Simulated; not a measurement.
The cell is COD entry 1537798, as deposited and not checked against the literature; nothing was relaxed.

An input for SnS: DFT, PBEsol, all-electron LAPW, scalar-relativistic.

Command: `dft run input.yaml --threads 1 --pin off --max-ram 3072MiB --backend cpu --events-out ev --progress --plain --runs-dir out` The run took 15 s on 1 thread of Arm Neoverse V1, with other jobs on the host, peak memory 0.29 GiB.

```yaml
crystal:
  lattice:
    - [0.0, 2.9, 2.9]
    - [2.9, 0.0, 2.9]
    - [2.9, 2.9, 0.0]
  atoms:
    - { symbol: Sn, position: [0.5, 0.5, 0.5] }
    - { symbol: S, position: [0.0, 0.0, 0.0] }
kpoints:
  mp_grid: { grid: [9, 9, 9] }
  band_path:
    path:
      - [0.0, 0.0, 0.0]
      - [0.5, 0.0, 0.5]
      - [0.625, 0.25, 0.625]
      - [0.375, 0.375, 0.75]
      - [0.0, 0.0, 0.0]
      - [0.5, 0.5, 0.5]
      - [0.5, 0.25, 0.75]
      - [0.5, 0.0, 0.5]
    npoints: 14
scf:
  occupations: { method: fermi_dirac, width: 0.03 }
hamiltonian:
  xc: pbesol
  pseudopotentials: { kind: all_electron, lapw: { basis_error: 0.0005 } }
output:
  forces: true
  stress: true
  eigenvalues: true
  populations: true
  dos: { projected: true, de: 0.2, e_range: [-14, 8] }
```

Set-up and iterations as logged by the program (the results part is left out, to be predicted):

```
Sn: projections on atomic orbitals take those of the free atom 1s2 2s2 2p6 3s2 3p6 3d10 4s2 4p6 4d10 5s2 5p2, of charge +0.00 (hamiltonian.pseudopotentials.projection_atoms)
S: projections on atomic orbitals take those of the free atom 1s2 2s2 2p6 3s2 3p4, of charge +0.00 (hamiltonian.pseudopotentials.projection_atoms)
LAPW: plane waves up to 7.178 Å⁻¹, error target 5.0e-4 eV per atom; small_component_spin mean_spin; S in spheres of 1.295 Å, 14 of its electrons in bands, Dirac shells []; Sn in spheres of 1.605 Å, 22 of its electrons in bands, Dirac shells []
Engine: dft
Pseudopotentials: kind: all_electron
Pseudopotential: Sn, LAPW, valence charge 22, Koelling and Harmon's equation, gaussian nucleus
Pseudopotential: S, LAPW, valence charge 14, Koelling and Harmon's equation, gaussian nucleus
Functional definition: PBEsol
  exchange = pbesol_x
  correlation = pbesol_c
Crystal: 2 atoms, lattice volume = 48.778 Å³
Basis set: ecut = 196.3256032735241 eV, 307 PW (Γ), exchange–correlation at level 2
Bands: 22, of which v1, the nominal top of the filled ones, is band 18 counted from 1 (17 counted from 0)
Symmetry: 48 space group operations
Space group: Fm-3m (ITA 225), of the structure as read, at distance tolerance 3.7e-5 Å
k-points: 35 of 729
Non-local potential: Sn, projectors of the file, none
Non-local potential: S, projectors of the file, none
Initial density: superposition of atomic densities (chi_scale 0.1, normalization cell, long waves kept (reshape's long-wave potential 0.00 eV rms))
Initial wavefunctions: plane waves of lowest kinetic energy (no species holds an atomic orbital)
Functional: x = pbesol(κ = 0.804, μ = 0.12345679012345678), c = pbesol(β = 0.046)
iter 1 solved again at ethr=2.37e-3 eV; its pass at ethr=1.00e-1 eV (dr2=8.53e-1 eV) is discarded
SCF iter   1: F=—  HF=-178861.724865 eV  |F-HF|=—  |Δ(HF+E_count)|=         —  Δρ=2.84e-2  dr2=8.53e-1  ethr=2.37e-3  ⟨swp⟩=2.0  Hψ=5052  notcnv=0
iter 2 solved again at ethr=1.39e-4 eV; its pass at ethr=2.37e-3 eV (dr2=5.00e-2 eV) is discarded
SCF iter   2: F=—  HF=-178861.476586 eV  |F-HF|=—  |Δ(HF+E_count)|=   2.48e-1  Δρ=8.96e-3  dr2=5.01e-2  ethr=1.39e-4  ⟨swp⟩=2.0  Hψ=4166  notcnv=0
SCF iter   3: F=—  HF=-178861.425769 eV  |F-HF|=—  |Δ(HF+E_count)|=   5.08e-2  Δρ=3.93e-3  dr2=1.04e-2  ethr=1.39e-4  ⟨swp⟩=2.7  Hψ=2481  notcnv=0
SCF iter   4: F=—  HF=-178861.425221 eV  |F-HF|=—  |Δ(HF+E_count)|=   5.48e-4  Δρ=4.27e-4  dr2=7.76e-5  ethr=2.89e-5  ⟨swp⟩=2.0  Hψ=2360  notcnv=0
SCF iter   5: F=—  HF=-178861.425154 eV  |F-HF|=—  |Δ(HF+E_count)|=   6.72e-5  Δρ=1.14e-4  dr2=7.50e-6  ethr=2.16e-7  ⟨swp⟩=2.1  Hψ=2315  notcnv=0
SCF iter   6: F=—  HF=-178861.425153 eV  |F-HF|=—  |Δ(HF+E_count)|=   6.84e-7  Δρ=2.67e-5  dr2=6.30e-7  ethr=2.08e-8  ⟨swp⟩=2.5  Hψ=2335  notcnv=0
SCF iter   7: F=-178861.425153 eV  HF=-178861.425153 eV  |F-HF|=4.60e-9  |Δ(HF+E_count)|=   1.79e-8  Δρ=3.52e-6  dr2=6.01e-9  ethr=1.75e-9  ⟨swp⟩=2.0  Hψ=2311  notcnv=0
```

Task: What pressure will this run report?

Result: -1.68 GPa (positive in compression).

Task: Is there a band gap?

Result: 0.06 eV, direct, on the line L (0.5, 0.5, 0.5)–W (0.5, 0.25, 0.75) (so small a gap may close at points that the mesh and path miss).
